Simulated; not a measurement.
## BaO: band structure with PBE0

The system is BaO.

```
Ba O
1.0
     0.00000    2.75000    2.75000
     2.75000    0.00000    2.75000
     2.75000    2.75000    0.00000
Ba O
1 1
Direct
  0.00000 0.00000 0.00000
  0.50000 0.50000 0.50000
```

| Quantity | Value |
| --- | --- |
| Program | unnamed code |
| Task | band structure |
| Functional | PBE0 |
| Potentials or basis | built-in PAW |
| Cutoff | 420 eV (not typed: the program's choice for these potentials) |
| k mesh | 4 × 4 × 4 |
| Occupations | fermi-dirac, width 0.05 eV |
| Spin | no spin polarisation |
| Path | [["G", "X", "W", "K", "G", "L", "U", "W", "L", "K"], ["U", "X"]] |
| Points for each segment of the path | 4 |

| Property | Result |
| --- | --- |
| Pressure | 1.3 GPa |
| Band gap on the k mesh | 3.97 eV, direct |
| Band gap along the path | 3.97 eV, direct |

Levels at the corners of the path, in eV from the valence-band top:
| point | band 5 | band 6 | band 7 | band 8 | band 9 | band 10 | band 11 | band 12 |
| --- | --- | --- | --- | --- | --- | --- | --- | --- |
| Γ | -10.71 | -0.56 | -0.56 | -0.56 | 5.74 | 6.91 | 6.91 | 6.91 |
| X | -11.39 | -0.28 | -0.28 | 0.00 | 3.97 | 8.36 | 11.15 | 11.45 |
| W | -10.80 | -1.58 | -0.25 | -0.25 | 6.69 | 6.69 | 9.28 | 12.29 |
| K | -11.20 | -1.07 | -0.91 | -0.17 | 5.45 | 8.73 | 9.45 | 10.81 |
| Γ | -10.71 | -0.56 | -0.56 | -0.56 | 5.74 | 6.91 | 6.91 | 6.91 |
| L | -10.83 | -2.20 | -1.72 | -1.72 | 7.18 | 9.64 | 9.64 | 9.85 |
| U | -11.20 | -1.07 | -0.91 | -0.17 | 5.45 | 8.73 | 9.45 | 10.81 |
| W | -10.80 | -1.58 | -0.25 | -0.25 | 6.69 | 6.69 | 9.28 | 12.29 |
| L | -10.83 | -2.20 | -1.72 | -1.72 | 7.18 | 9.64 | 9.64 | 9.85 |
| K | -11.20 | -1.07 | -0.91 | -0.17 | 5.45 | 8.73 | 9.45 | 10.81 |
| U | -11.20 | -1.07 | -0.91 | -0.17 | 5.45 | 8.73 | 9.45 | 10.81 |
| X | -11.39 | -0.28 | -0.28 | 0.00 | 3.97 | 8.36 | 11.15 | 11.45 |

It took 77 s on 2 threads of Arm Neoverse V1, on a shared host, peak memory 0.59 GiB.

Caveat: the k mesh is coarse (spacing up to 0.49 Å⁻¹), so the values aren't converged, least of all with exact exchange; spin-orbit coupling is left out, which moves the levels of the heavy elements; the PAW data sets come from PBE, with cores solved anew for the run's functional, which leaves a small shift of forces and pressure; the thresholds are loose for stress.
